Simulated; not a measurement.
# EuS (Fm-3m) in the unnamed code: further runs, part 2 of 2

The unnamed code. The steps go on from the part before.

## Step 4: Band structure, LDA, collinear spin, ferromagnetic start

input.yaml reads:

```yaml
crystal:
  lattice:
    - [0.0, 2.9785, 2.9785]
    - [2.9785, 0.0, 2.9785]
    - [2.9785, 2.9785, 0.0]
  atoms:
    - { symbol: Eu, position: [0.0, 0.0, 0.0], spin: 7.0 }
    - { symbol: S, position: [0.5, 0.5, 0.5] }
hamiltonian:
  xc: lda
  pseudopotentials: { kind: paw, xc_functional: lda, accuracy: standard }
magnetization:
  spin_polarized: true
kpoints:
  mp_grid: { grid: [8, 8, 8] }
  band_path:
    path:
      - [[0.0, 0.0, 0.0], [0.5, 0.0, 0.5], [0.5, 0.25, 0.75], [0.375, 0.375, 0.75], [0.0, 0.0, 0.0], [0.5, 0.5, 0.5], [0.625, 0.25, 0.625], [0.5, 0.25, 0.75], [0.5, 0.5, 0.5], [0.375, 0.375, 0.75]]
      - [[0.625, 0.25, 0.625], [0.5, 0.0, 0.5]]
    npoints: 14
scf:
  occupations: { method: fermi_dirac, width: 0.05 }
  n_extra_bands: 6
output:
  forces: true
  stress: true
  eigenvalues: true
  fatbands: false
  write_density: true
  write_potential: true
  elf: true
  volumetric_format: npy
```

Potentials or basis: JTH PAW LDA.

Started as:

```sh
dft run input.yaml --threads 2 --pin off --max-ram 5120MiB --backend cpu --events-out ev --progress --plain --runs-dir out
```

Standard output:

```text
Warning: the checks of this Eu dataset prove no rule for summing its radial tables, as where they were carried onto another mesh than they were made on, and Gregory's rule is taken, under which a leading mesh point left out moves its sums only by what lay on the interval it spanned. That does not make them correct, and they differ from Quantum ESPRESSO's on this file; a re-export a fraction of a mesh step off can move them. hamiltonian.pseudopotentials.radial_quadrature: simpson_from_first_knot sums it by `pw.x`'s rule; on a PAW file no value gives `pw.x`'s numbers. What more to know: hamiltonian.pseudopotentials.radial_quadrature, in the input reference
Warning: the checks of this S dataset prove no rule for summing its radial tables, as where they were carried onto another mesh than they were made on, and Gregory's rule is taken, under which a leading mesh point left out moves its sums only by what lay on the interval it spanned. That does not make them correct, and they differ from Quantum ESPRESSO's on this file; a re-export a fraction of a mesh step off can move them. hamiltonian.pseudopotentials.radial_quadrature: simpson_from_first_knot sums it by `pw.x`'s rule; on a PAW file no value gives `pw.x`'s numbers. What more to know: hamiltonian.pseudopotentials.radial_quadrature, in the input reference
Warning: the band count 18 (scf.n_extra_bands) hosts the net moment |M| = 7.0000 μB (N_el = 23) but caps the reachable moment at 2·n_bands − N_el = 13.0000 μB, below the 19 bands that the automatic rule leaves for it — a moment growing past the seed, or the majority channel's smearing tail, pins there with fewer empty majority states than that count leaves; raise or omit scf.n_extra_bands unless the cap is intended
Warning: RAYON_NUM_THREADS=2 ignored (pool sized by the plan → 2); use --threads N
scf.n_extra_bands = 6 over 12 filled bands (N_el = 23.0): the run solves 18 bands
Engine: dft, aarch64-unknown-linux-gnu
Pseudopotentials: kind: paw
Pseudopotential: Eu, paw, valence charge 17, recommended cutoff 690 eV (normal), Eu.paw
Pseudopotential: S, paw, valence charge 6, recommended cutoff 750 eV (normal), S.paw
Functional definition: SPW92
  exchange = slater_x
  correlation = pw_c
Crystal: 2 atoms, lattice volume = 52.847 Å³
Basis set: ecut = 750 eV, 2445 PW (Γ)
Bands: 18, of which v1, the nominal top of the filled ones, is band 12 counted from 1 (11 counted from 0)
Symmetry: 48 space group operations
Space group: Fm-3m (ITA 225), of the structure as read, at distance tolerance 3.8e-5 Å
Magnetic group: BNS 225.116 (UNI 1618), of the structure as read, at distance tolerance 3.8e-5 Å
k-points: 29 of 512
Non-local potential: Eu, projectors of the file, l = 0: 2, l = 1: 2, l = 2: 2, l = 3: 2
Non-local potential: S, projectors of the file, l = 0: 2, l = 1: 2
PAW form: compensated (Kresse and Joubert's): semilocal exchange-correlation on the pseudo side sees the compensation charge
PAW one-centre angular grid: Eu, 590 points (default); XC on 64 Gauss nodes
PAW one-centre angular grid: S, 110 points (default); XC on 84 of its mesh's 836 points in the sphere
Initial density: superposition of atomic densities (chi_scale 0.1, normalization cell)
Starting moments: Σ|m| = 7 μB on 1 of 2 sites
Initial wavefunctions: pseudopotential atomic-orbital guess
Functional: x = slater, c = lda
iter 1 solved again at ethr=2.72e-3 eV; its pass at ethr=3.10e-3 eV (dr2=6.26e-1 eV) is discarded
SCF iter   1: F=—  HF=-9412.107581 eV  |F-HF|=—  |Δ(HF+E_count)|=         —  Δρ=3.69e-2 (↑2.65e-2 ↓3.69e-2)  dr2=6.24e-1  dr2_m=1.40e-1  M=6.646 μB ∫|m|=6.759 μB  β_m=0.30  ethr=2.72e-3  ⟨swp⟩=1.0  Hψ=8760  notcnv=0
Mixer restart at iter 1: flushing history
preconditioner: auto → Kerker (q_TF=auto, 2.375 Å⁻¹)  [metal: Δε(μ)=0.022 eV  Ē_g=11.847 eV  σ=0.050 eV  W_gap=0.11  n_scr=14 (ndim 8)  ℏωp=23.4 eV  f_vac=0.001  D(μ)=6.24/eV (n_scr^D=88)]
spin=Collinear: Kerker preconditioning applied to the charge; magnetization (m = ρ↑ − ρ↓) channel mixes plain (no charge-response kernel on spin).
SCF iter   2: F=—  HF=-9412.566706 eV  |F-HF|=—  |Δ(HF+E_count)|=   4.59e-1  Δρ=2.60e-2 (↑1.86e-2 ↓2.60e-2)  dr2=3.39e-1  dr2_m=7.57e-2  M=6.656 μB ∫|m|=6.767 μB  β_m=0.62  ethr=2.71e-3  ⟨swp⟩=2.1  Hψ=1550  notcnv=0  defer=1
SCF iter   3: F=—  HF=-9413.608767 eV  |F-HF|=—  |Δ(HF+E_count)|=    1.04e0  Δρ=1.08e-2 (↑1.08e-2 ↓3.29e-3)  dr2=9.48e-2  dr2_m=1.29e-2  M=6.786 μB ∫|m|=6.892 μB  β_m=0.81  ethr=1.47e-3  ⟨swp⟩=3.7  Hψ=3088  notcnv=0  defer=142
SCF iter   4: F=—  HF=-9413.832816 eV  |F-HF|=—  |Δ(HF+E_count)|=   2.24e-1  Δρ=7.89e-3 (↑7.89e-3 ↓2.68e-3)  dr2=6.80e-2  dr2_m=5.35e-3  M=6.852 μB ∫|m|=6.956 μB  β_m=0.90  ethr=4.12e-4  ⟨swp⟩=3.8  Hψ=2310  notcnv=0  defer=29
SCF iter   5: F=—  HF=-9413.974118 eV  |F-HF|=—  |Δ(HF+E_count)|=   1.41e-1  Δρ=2.43e-3 (↑2.43e-3 ↓2.08e-3)  dr2=1.04e-2  dr2_m=3.74e-4  M=6.906 μB ∫|m|=7.018 μB  β_m=0.95  ethr=2.96e-4  ⟨swp⟩=3.9  Hψ=2654  notcnv=0  defer=35
SCF iter   6: F=—  HF=-9413.985814 eV  |F-HF|=—  |Δ(HF+E_count)|=   1.17e-2  Δρ=1.25e-3 (↑1.25e-3 ↓6.34e-4)  dr2=2.04e-3  dr2_m=2.09e-4  M=6.921 μB ∫|m|=7.033 μB  β_m=0.94  ethr=4.53e-5  ⟨swp⟩=2.4  Hψ=2438  notcnv=0  defer=56
SCF iter   7: F=—  HF=-9413.987387 eV  |F-HF|=—  |Δ(HF+E_count)|=   1.57e-3  Δρ=3.84e-4 (↑3.84e-4 ↓3.50e-4)  dr2=7.72e-5  dr2_m=1.61e-5  M=6.938 μB ∫|m|=7.051 μB  β_m=0.97  ethr=8.86e-6  ⟨swp⟩=2.7  Hψ=2138  notcnv=0  defer=55
SCF iter   8: F=—  HF=-9413.987693 eV  |F-HF|=—  |Δ(HF+E_count)|=   3.07e-4  Δρ=1.42e-4 (↑1.42e-4 ↓1.19e-4)  dr2=1.00e-5  dr2_m=3.94e-6  M=6.938 μB ∫|m|=7.053 μB  β_m=0.99  ethr=3.36e-7  ⟨swp⟩=2.2  Hψ=1988  notcnv=0  defer=55
SCF iter   9: F=—  HF=-9413.987791 eV  |F-HF|=—  |Δ(HF+E_count)|=   9.78e-5  Δρ=5.36e-5 (↑5.36e-5 ↓1.49e-5)  dr2=2.34e-6  dr2_m=2.97e-7  M=6.936 μB ∫|m|=7.051 μB  β_m=0.99  ethr=4.37e-8  ⟨swp⟩=2.6  Hψ=1871  notcnv=0  defer=57
SCF iter  10: F=—  HF=-9413.987800 eV  |F-HF|=—  |Δ(HF+E_count)|=   9.02e-6  Δρ=1.11e-5 (↑1.11e-5 ↓8.98e-6)  dr2=6.88e-8  dr2_m=1.62e-8  M=6.935 μB ∫|m|=7.050 μB  β_m=0.96  ethr=1.02e-8  ⟨swp⟩=2.5  Hψ=1844  notcnv=0  defer=58
SCF iter  11: F=—  HF=-9413.987800 eV  |F-HF|=—  |Δ(HF+E_count)|=   3.14e-8  Δρ=9.68e-6 (↑9.68e-6 ↓2.86e-6)  dr2=8.24e-8  dr2_m=7.77e-9  M=6.935 μB ∫|m|=7.050 μB  β_m=0.93  ethr=2.99e-10  ⟨swp⟩=2.6  Hψ=1909  notcnv=0  defer=58
SCF iter  12: F=-9413.987800 eV  HF=-9413.987800 eV  |F-HF|=6.72e-9  |Δ(HF+E_count)|=   7.96e-8  Δρ=2.28e-6 (↑2.28e-6 ↓6.68e-7)  dr2=4.78e-9  dr2_m=4.83e-10  M=6.935 μB ∫|m|=7.050 μB  ethr=2.99e-10  ⟨swp⟩=12.9  Hψ=9536  notcnv=0
SCF 1 converged in 12 iterations: F = -9413.987800 eV  dr2 = 4.78e-9
  Residual-converged pass: ⟨swp⟩=1.0  Hψ=1281  notcnv=0  max |occ|·‖R‖ = 7.0e-9 eV (tolerance 1.0e-8 eV)  dr2=4.78e-9  dr2_m=4.83e-10  dr2_onsite=6.50e-9  max |Δocc| = 1.4e-11
NSCF: frozen V_eff on 142 k-points
SCF converged after 12 iterations
Magnetization: 6.9352 μB (14.9676 up, 8.0324 down)
Absolute magnetization: 7.0483 μB (∫|ρ↑−ρ↓|, with the PAW one-centre terms)
Spin contamination: 0.0124 ħ² per cell (⟨S²⟩ above its minimum at these occupations)
Per-site moments (μB) at R_I (Å): [(6.687195971936126, 1.22863125), (-0.04752300858409234, 1.22863125)]
Free energy (F): -9413.987800 eV
Harris-Foulkes:  -9413.987800 eV  (|F-HF|=6.72e-9)
Internal energy: -9413.972305 eV  (E = F + TS)
E sigma→0 (E₀):  -9413.980053 eV
Entropy (-TS):   -0.015495 eV (-7.748 meV/atom)
Fermi energy:    10.518804 eV
--- Per-component energies (eV) ---
  E_band       = -5.764229
  E_kinetic    = 423.514353
  E_local      = -1474.371247  (includes V_loc(G=0)·N_el)
  E_nonlocal   = -145.369391
  E_hartree    = 721.410875
  E_xc         = -355.595283
  E_vxc        = -442.095983  (∫ρ·V_xc dr)
  E_paw        = -6513.916906  (= ΣΔE_a)
  E_vpaw       = 189.733120  (= ΣTr[D̂ρ^β])
  E_aug_tail   = -0.000024  (compensation charges beyond the density's cutoff)
  E_ewald      = -2069.644683
  E_smearing   = -0.015495  (= −TS)
  E_closure    = 0.000000  (closes the sum)
  Σ components = -9413.987800   (vs F -9413.987800, Δ=0.00e0)
--- Forces (eV/Å), atoms counted from 1 ---
  atom   1  Eu    -0.00000000    -0.00000000    -0.00000000
  atom   2  S     -0.00000000     0.00000000     0.00000000
  max |Σ_I F_I| component: 4.60e-30 eV/Å
--- Stress (GPa, compression-positive) ---
       -8.068869       0.000000       0.000000
        0.000000      -8.068869      -0.000000
        0.000000       0.000000      -8.068869
  P = ⅓ Tr σ = -8.0689 GPa (-80.689 kbar)
--- Band table (eV; the first three rows and the last of 58) ---
  k-point 0 ↑: bands = ["-31.1626", "-9.8633", "-9.8633", "-9.8633", "-2.9031", "7.7734", "7.7734", "7.7734", "10.0982", "10.2691", "10.2691", "10.2691", "10.5979", "10.5979", "10.5979", "11.1834", "11.4221", "11.4221"]
  k-point 1 ↑: bands = ["-31.1607", "-9.9142", "-9.8671", "-9.8671", "-2.7828", "7.2027", "7.5603", "7.5603", "10.0861", "10.2342", "10.2342", "10.2698", "10.3963", "10.4429", "10.4429", "11.4853", "11.7236", "11.7236"]
  k-point 2 ↑: bands = ["-31.1561", "-10.0325", "-9.8760", "-9.8760", "-2.4863", "6.1918", "7.1266", "7.1266", "10.0666", "10.1774", "10.1774", "10.2715", "10.2825", "10.2944", "10.2944", "11.8696", "12.4462", "12.4462"]
  k-point 28 ↓: bands = ["-28.2842", "-7.9058", "-7.9058", "-7.8623", "-2.2795", "6.5672", "6.9871", "6.9871", "12.5160", "12.5160", "14.3793", "14.5023", "14.5447", "14.5447", "14.7157", "14.9585", "14.9585", "14.9640"]
```

Run time: 12 s. Hardware: 2 threads of Arm Neoverse V1, shared host; peak memory 0.54 GiB.

Results:

| Item | Value |
| --- | --- |
| Free energy | -9413.9878 eV |
| Pressure | -8.1 GPa |
| Band gap on the k mesh | none (metal or under the smearing width) |
| Net moment | 6.94 μB per cell |
| Absolute moment | 7.05 μB per cell |
| Site moments | Eu +6.69; S -0.05 μB |

Levels at the corners of the path, in eV from the Fermi level:
Spin up:
| point | band 13 | band 14 | band 15 | band 16 | band 17 | band 18 |
| --- | --- | --- | --- | --- | --- | --- |
| Γ | 0.08 | 0.08 | 0.08 | 0.66 | 0.90 | 0.90 |
| X | -0.32 | -0.27 | -0.08 | -0.08 | 2.88 | 3.02 |
| W | -0.29 | -0.27 | -0.24 | 1.81 | 1.81 | 3.36 |
| K | -0.31 | -0.27 | -0.20 | 0.71 | 3.50 | 3.82 |
| Γ | 0.08 | 0.08 | 0.08 | 0.66 | 0.90 | 0.90 |
| L | -0.30 | -0.26 | -0.24 | 2.94 | 3.08 | 3.44 |
| U | -0.31 | -0.27 | -0.20 | 0.71 | 3.50 | 3.82 |
| W | -0.29 | -0.27 | -0.24 | 1.81 | 1.81 | 3.36 |
| L | -0.30 | -0.26 | -0.24 | 2.94 | 3.08 | 3.44 |
| K | -0.31 | -0.27 | -0.20 | 0.71 | 3.50 | 3.82 |
| U | -0.31 | -0.27 | -0.20 | 0.71 | 3.50 | 3.82 |
| X | -0.32 | -0.27 | -0.08 | -0.08 | 2.88 | 3.02 |
Spin down:
| point | band 4 | band 5 | band 6 | band 7 | band 8 | band 9 | band 10 | band 11 | band 12 | band 13 |
| --- | --- | --- | --- | --- | --- | --- | --- | --- | --- | --- |
| Γ | -18.20 | -13.39 | -2.55 | -2.55 | -2.55 | 1.12 | 1.59 | 1.59 | 1.59 | 2.51 |
| X | -18.33 | -13.04 | -3.73 | -2.91 | -2.91 | -0.40 | 3.61 | 3.74 | 3.91 | 4.00 |
| W | -18.38 | -12.80 | -3.95 | -3.53 | -3.53 | 2.00 | 2.00 | 3.86 | 3.98 | 4.03 |
| K | -18.30 | -12.81 | -3.95 | -3.66 | -3.33 | 0.91 | 3.45 | 3.83 | 3.89 | 4.04 |
| Γ | -18.20 | -13.39 | -2.55 | -2.55 | -2.55 | 1.12 | 1.59 | 1.59 | 1.59 | 2.51 |
| L | -18.23 | -12.42 | -5.19 | -3.74 | -3.74 | 2.62 | 3.76 | 3.76 | 3.79 | 4.08 |
| U | -18.30 | -12.81 | -3.95 | -3.66 | -3.33 | 0.91 | 3.45 | 3.83 | 3.89 | 4.04 |
| W | -18.38 | -12.80 | -3.95 | -3.53 | -3.53 | 2.00 | 2.00 | 3.86 | 3.98 | 4.03 |
| L | -18.23 | -12.42 | -5.19 | -3.74 | -3.74 | 2.62 | 3.76 | 3.76 | 3.79 | 4.08 |
| K | -18.30 | -12.81 | -3.95 | -3.66 | -3.33 | 0.91 | 3.45 | 3.83 | 3.89 | 4.04 |
| U | -18.30 | -12.81 | -3.95 | -3.66 | -3.33 | 0.91 | 3.45 | 3.83 | 3.89 | 4.04 |
| X | -18.33 | -13.04 | -3.73 | -2.91 | -2.91 | -0.40 | 3.61 | 3.74 | 3.91 | 4.00 |

Caveat: spin-orbit coupling is left out, which moves the levels of the heavy elements; a cell with one magnetic atom can't hold antiferromagnetic order, which such compounds often take; without U or exact exchange the f levels are misplaced, which can close gaps and shift moments and volumes.

## Step 5: Summary

| task | level | potentials or basis | cutoff (eV) | points for each segment of the path | gap on the mesh (eV) | pressure (GPa) | moment (μB) |
| --- | --- | --- | --- | --- | --- | --- | --- |
| band structure | RPBE | unnamed-code PAW | 420 | 14 | none | -0.2 | 6.99 |
| density of states | r2SCAN | unnamed-code PAW | 500 | - | none | -2.1 | 6.99 |
| band structure | LDA | JTH PAW LDA | 750 | 14 | none | -8.1 | 6.94 |

Alike in all rows: spin collinear, ferromagnetic start; cell as given; k mesh 8 × 8 × 8; smearing fermi-dirac 0.05 eV.

Caveats: spin-orbit coupling is left out, which moves the levels of the heavy elements; a cell with one magnetic atom can't hold antiferromagnetic order, which such compounds often take; without U or exact exchange the f levels are misplaced, which can close gaps and shift moments and volumes; the PAW data sets come from PBE, with cores solved anew for the run's functional, which leaves a small shift of forces and pressure (some runs); the magnetic or orbital state may not be the lowest (some runs).

Total energies depend on the potentials used, so only differences within one code and one set of settings carry meaning.

## Step 6: Comparison with measurements

Step 2. A measured gap of EuS is 1.72 eV (optical; 300 K; powder; “Crystal-field mediated electronic transitions of EuS up to 35 GPa”, 2022, pmc:8786971); the calculated 0.00 eV misses it by -1.72 eV. So large a miss can be the level of theory's own, or it may mean another phase, state or a wrong row. Spin-orbit coupling on Eu is left out. The value is that of RPBE on a finite k mesh, which can miss the band edges, without temperature or zero-point motion. Semilocal functionals fall short of measured gaps as a rule. The run's magnetic order (collinear spin, ferromagnetic start) needn't be the measured crystal's.

Step 3. Measured gap of EuS: 1.72 eV (optical; 300 K; powder; “Crystal-field mediated electronic transitions of EuS up to 35 GPa”, 2022, pmc:8786971). This calculation gives 0.00 eV (-1.72 eV). So large a miss can be the level of theory's own, or it may mean another phase, state or a wrong row. Spin-orbit coupling on Eu is left out. The value is that of r2SCAN on a finite k mesh, which can miss the band edges, without temperature or zero-point motion. The run's magnetic order (collinear spin, ferromagnetic start) needn't be the measured crystal's.

Step 4. Measured gap of EuS: 1.72 eV (optical; 300 K; powder; “Crystal-field mediated electronic transitions of EuS up to 35 GPa”, 2022, pmc:8786971). This calculation gives 0.00 eV (-1.72 eV). So large a miss can be the level of theory's own, or it may mean another phase, state or a wrong row. Spin-orbit coupling on Eu is left out. The value is that of LDA on a finite k mesh, which can miss the band edges, without temperature or zero-point motion. Semilocal functionals fall short of measured gaps as a rule. The run's magnetic order (collinear spin, ferromagnetic start) needn't be the measured crystal's.
